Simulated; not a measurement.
A plane-wave DFT run (scalar-relativistic PAW potentials unless the input names others): input and command.

```yaml
crystal:
  lattice:
    - [0.0, 2.7500559105, 5.8380494603]
    - [2.7500390095, 0.0, 5.8380494603]
    - [2.7500390095, 2.7500559105, 0.0]
  atoms:
    - { symbol: Ca, position: [0.5, 0.5, 0.5] }
    - { symbol: Fe, position: [0.25, 0.25, 0.25], spin: 2.61 }
    - { symbol: Fe, position: [0.75, 0.75, 0.75], spin: 2.61 }
    - { symbol: As, position: [0.873281247, 0.873281247, 0.126718753] }
    - { symbol: As, position: [0.126718753, 0.126718753, 0.873281247] }
basis:
  ecutwfc: 420
kpoints:
  mp_grid: { grid: [1, 1, 1] }
hamiltonian:
  xc: pbe
scf:
  occupations: { method: gaussian, width: 0.1 }
  max_iter: 100
output:
  forces: true
  eigenvalues: true
  stress: true
magnetization:
  spin_polarized: true
```

```bash
dft run input.yaml --threads 1 --pin off --max-ram 2560MiB --backend cpu --events-out ev --progress --plain --runs-dir out
```

Abridged log:
```
Warning: 8 symmetry operations that the atoms keep within the bar at which the run's group was sought (crystal.symmetry.tolerance 1.0e-5, or twice it) were not taken beside the 8 unitary ones that the detection took (of a slab, those that keep its plane). ...
Basis set: ecut = 420 eV, 1751 PW (Γ), exchange–correlation on 90×90×54 points (8 copies of the dense FFT grid, shifted against one another)
Bands: 47, of which v1, the nominal top of the filled ones, is band 36 counted from 1 (35 counted from 0)
Symmetry: 8 space group operations
k-points: 1
SCF iter   1: F=—  HF=-20486.415130 eV  |F-HF|=—  |Δ(HF+E_count)|=         —  Δρ=5.42e-2 (↑4.74e-2 ↓5.42e-2) dr2=1.41e1  dr2_m=2.91e-1  M=4.000 μB ∫|m|=5.103 μB  β_m=0.30  ethr=3.10e-3  ⟨swp⟩=12.5  Hψ=457  notcnv=0
Mixer restart at iter 1: flushing history
spin=Collinear: Resta preconditioning applied to the charge; magnetization (m = ρ↑ − ρ↓) channel mixes plain (no charge-response kernel on spin).
SCF iter   2: F=—  HF=-20484.993228 eV  |F-HF|=—  |Δ(HF+E_count)|=    1.42e0  Δρ=4.00e-2 (↑2.96e-2 ↓4.00e-2) dr2=4.46e0  dr2_m=3.45e-1  M=3.772 μB ∫|m|=4.711 μB  β_m=0.49  ethr=3.10e-3  ⟨swp⟩=2.0  Hψ=155  notcnv=0  defer=11
SCF iter   3: F=—  HF=-20485.925686 eV  |F-HF|=—  |Δ(HF+E_count)|=   9.32e-1  Δρ=5.38e-2 (↑3.14e-2 ↓5.38e-2) dr2=2.74e0  dr2_m=1.34e0  M=2.411 μB ∫|m|=3.528 μB  β_m=0.74  ethr=3.10e-3  ⟨swp⟩=3.0  Hψ=148  notcnv=0  defer=11
SCF iter   4: F=—  HF=-20486.538396 eV  |F-HF|=—  |Δ(HF+E_count)|=   6.13e-1  Δρ=1.50e-2 (↑1.32e-2 ↓1.50e-2) dr2=7.96e-1  dr2_m=9.72e-2  M=2.001 μB ∫|m|=3.838 μB  β_m=0.87  ethr=3.10e-3  ⟨swp⟩=3.5  Hψ=149  notcnv=0  defer=6
SCF iter   5: F=—  HF=-20486.652902 eV  |F-HF|=—  |Δ(HF+E_count)|=   1.15e-1  Δρ=1.64e-2 (↑9.56e-3 ↓1.64e-2) dr2=1.45e-1  dr2_m=1.28e-1  M=2.000 μB ∫|m|=4.826 μB  β_m=0.93  ethr=1.11e-3  ⟨swp⟩=2.5  Hψ=139  notcnv=0  defer=10
SCF iter   6: F=—  HF=-20486.736976 eV  |F-HF|=—  |Δ(HF+E_count)|=         —  Δρ=1.58e-2 (↑3.32e-3 ↓1.58e-2) dr2=2.55e-1  dr2_m=6.57e-2  M=2.000 μB ∫|m|=4.978 μB  β_m=0.93  ethr=2.02e-4  ⟨swp⟩=2.0  Hψ=164  notcnv=0  defer=10
Mixer restart at iter 6: flushing history
SCF iter   7: F=—  HF=-20486.770067 eV  |F-HF|=—  |Δ(HF+E_count)|=   3.31e-2  Δρ=1.25e-2 (↑1.25e-2 ↓8.80e-3) dr2=2.55e-1  dr2_m=3.34e-3  M=2.000 μB ∫|m|=4.994 μB  β_m=0.78  ethr=2.02e-4  ⟨swp⟩=3.0  Hψ=182  notcnv=0  defer=10
SCF iter   8: F=—  HF=-20486.723116 eV  |F-HF|=—  |Δ(HF+E_count)|=   4.70e-2  Δρ=2.27e-3 (↑2.07e-3 ↓2.27e-3) dr2=2.04e-2  dr2_m=1.11e-4  M=2.000 μB ∫|m|=5.035 μB  β_m=0.73  ethr=2.02e-4  ⟨swp⟩=3.0  Hψ=196  notcnv=0  defer=10
   ...
SCF iter  26: F=-20486.735792 eV  HF=-20486.734820 eV  |F-HF|=9.73e-4  |Δ(HF+E_count)|=   3.71e-4  Δρ=2.11e-3 (↑2.11e-4 ↓2.11e-3) dr2=6.07e-4  dr2_m=1.07e-3  M=2.000 μB ∫|m|=5.035 μB  β_m=0.17  ethr=3.02e-7  ⟨swp⟩=2.0  Hψ=135  notcnv=0  defer=10
SCF iter  27: F=-20486.737007 eV  HF=-20486.736960 eV  |F-HF|=4.70e-5  |Δ(HF+E_count)|=   2.14e-3  Δρ=5.06e-4 (↑4.38e-5 ↓5.06e-4) dr2=3.69e-5  dr2_m=5.67e-5  M=2.000 μB ∫|m|=5.041 μB  β_m=0.57  ethr=3.02e-7  ⟨swp⟩=2.0  Hψ=167  notcnv=0  defer=10
SCF iter  28: F=-20486.736860 eV  HF=-20486.736489 eV  |F-HF|=3.72e-4  |Δ(HF+E_count)|=   4.71e-4  Δρ=1.31e-3 (↑1.16e-4 ↓1.31e-3) dr2=2.58e-4  dr2_m=4.04e-4  M=2.000 μB ∫|m|=5.044 μB  β_m=0.73  ethr=5.12e-8  ⟨swp⟩=3.0  Hψ=204  notcnv=0  defer=10  recentre
SCF iter  29: F=-20486.737027 eV  HF=-20486.736999 eV  |F-HF|=2.75e-5  |Δ(HF+E_count)|=   5.11e-4  Δρ=3.76e-4 (↑3.68e-5 ↓3.76e-4) dr2=2.34e-5  dr2_m=3.29e-5  M=2.000 μB ∫|m|=5.043 μB  β_m=0.86  ethr=5.12e-8  ⟨swp⟩=2.0  Hψ=175  notcnv=0  defer=10
SCF iter  30: F=-20486.737043 eV  HF=-20486.737043 eV  |F-HF|=3.61e-8  |Δ(HF+E_count)|=   4.41e-5  Δρ=4.51e-5 (↑8.20e-6 ↓4.51e-5) dr2=4.50e-7  dr2_m=5.04e-7  M=2.000 μB ∫|m|=5.042 μB  β_m=0.90  ethr=3.25e-8  ⟨swp⟩=2.0  Hψ=166  notcnv=0  defer=10
SCF iter  31: F=-20486.737043 eV  HF=-20486.737043 eV  |F-HF|=5.47e-8  |Δ(HF+E_count)|=   8.25e-8  Δρ=2.46e-5 (↑4.15e-6 ↓2.46e-5) dr2=1.28e-7  dr2_m=1.48e-7  M=2.000 μB ∫|m|=5.042 μB  β_m=0.83  ethr=6.25e-10  ⟨swp⟩=2.0  Hψ=145  notcnv=0  defer=10
SCF iter  32: F=-20486.737044 eV  HF=-20486.737044 eV  |F-HF|=1.16e-8  |Δ(HF+E_count)|=   1.71e-7  Δρ=2.98e-6 (↑2.58e-6 ↓2.98e-6) dr2=1.11e-8  dr2_m=1.71e-9  M=2.000 μB ∫|m|=5.042 μB  β_m=0.76  ethr=1.78e-10  ⟨swp⟩=2.0  Hψ=166  notcnv=0  defer=10
SCF iter  33: F=-20486.737044 eV  HF=-20486.737044 eV  |F-HF|=1.63e-8  |Δ(HF+E_count)|=   1.29e-9  Δρ=2.51e-6 (↑1.62e-6 ↓2.51e-6) dr2=1.68e-8  dr2_m=3.40e-10  M=2.000 μB ∫|m|=5.042 μB  ethr=1.54e-11  ⟨swp⟩=8.5  Hψ=412  notcnv=0
SCF 1 converged in 33 iterations: F = -20486.737044 eV  dr2 = 1.68e-8
at 8 of the mixer's solves, the last at iteration 24, it left a direction of its history that read negative out of its fit and stepped the other way along it
SCF converged after 33 iterations
Magnetization: 2.0000 μB (37.0000 up, 35.0000 down)
Absolute magnetization: 5.0446 μB (∫|ρ↑−ρ↓|, with the PAW one-centre terms)
Spin contamination: 1.0788 ħ² per cell (⟨S²⟩ above its minimum at these occupations)
Per-site moments (μB) at R_I (Å): [(-0.39286110, 1.28815458), (1.69555284, 0.99799255), (1.69555284, 0.99799255), (-0.11818120, 0.99799255), (-0.11818120, 0.99799255)]
Free energy (F): -20486.737044 eV
Harris-Foulkes:  -20486.737044 eV  (|F-HF|=1.63e-8)
Internal energy: -20486.729268 eV  (E = F + TS)
E sigma→0 (E₀):  -20486.733156 eV
Entropy (-TS):   -0.007776 eV (-1.555 meV/atom)
Fermi energy:    13.599958 eV
--- Forces (eV/Å), atoms counted from 1 ---
  atom   1  Ca     0.00000000     0.00000000     0.00000000
  atom   2  Fe     0.00000000     0.00000000     0.00000000
  atom   3  Fe     0.00000000     0.00000000     0.00000000
  atom   4  As     0.00000000     0.00000000    -3.45747336
  atom   5  As     0.00000000     0.00000000     3.45747336
--- Stress (GPa, compression-positive) ---
        3.513293       0.000000       0.000000
        0.000000       8.199453       0.000000
        0.000000       0.000000     -20.467950
  P = ⅓ Tr σ = -2.9184 GPa (-29.184 kbar)
```

Task: What should be changed?

Result: The fault is one k-point for a small cell (kpoints.mp_grid.grid: [10, 10, 10] → [1, 1, 1], the first being the value of the sound run). Setting it back cures it. The run converged all the same, with an energy at zero smearing 1.1 eV/atom above the reference's, pressure -2.92 GPa, largest force 3.457 eV/Å, gap on the mesh 0.28 eV, so convergence alone doesn't show that an input is right. A reference run on usual settings, whose relaxation ended at this geometry, converged, and the end of its own relaxation has pressure 0.00 GPa, largest force 0.002 eV/Å, no gap on the mesh.

Time: 6.7 s on 1 thread of Arm Neoverse V1, on a shared host, peak memory 0.34 GiB.